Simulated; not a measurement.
## Stiffness of BAs from strained cells

```xyz
2
Lattice="0.0000 2.3885 2.3885 2.3885 0.0000 2.3885 2.3885 2.3885 0.0000" Properties=species:S:1:pos:R:3 pbc="T T T"
B     0.0000    0.0000    0.0000
As    3.5827    3.5827    3.5827
```

Atoms are numbered in the order listed.

The cell comes from COD entry 9008833, which wasn't checked; take it as a given geometry.

Theory: DFT, LDA, all-electron LAPW, scalar-relativistic.

Numerical set-up: a Γ-centred 15×15×15 k mesh, Fermi–Dirac smearing of 0.03 eV, basis error target 0.25 meV/atom, no spin polarisation.

The unstrained cell is at -3.92 GPa. Large strains and very small stresses are left out. Each strain is applied once, with fractional coordinates held (clamped ions), and σ below is the change of stress, positive in tension. One finite strain gives stress–strain coefficients at this pressure with an error of the order of the strain times third-order constants, a few per cent for each per cent of strain.

Problem. With equal xy, yz and zx engineering shear strains of -1 %, the run gives σxy = -1.66 GPa and γxy = 2εxy = -0.0100. Which stiffness follows?

Solution. C44 (clamped ions) = σxy/γxy = 166 GPa.

Problem. With equal xy, yz and zx engineering shear strains of +1 %, the run gives σxy = 1.61 GPa and γxy = 2εxy = 0.0100. Which stiffness follows?

Solution. C44 (clamped ions) = σxy/γxy = 161 GPa.

Time and hardware: 3 timed runs behind this (inputs of 2 atoms) took 22 to 96 s of wall time each, on one thread of Arm Neoverse V2 or Intel Xeon 6975P-C (Granite Rapids). Launch command: `dft run input.yaml --threads 1 --pin off --max-ram 3072MiB --backend cpu --events-out ev --progress --plain --runs-dir out`. The hosts were shared, and the program was a development build.
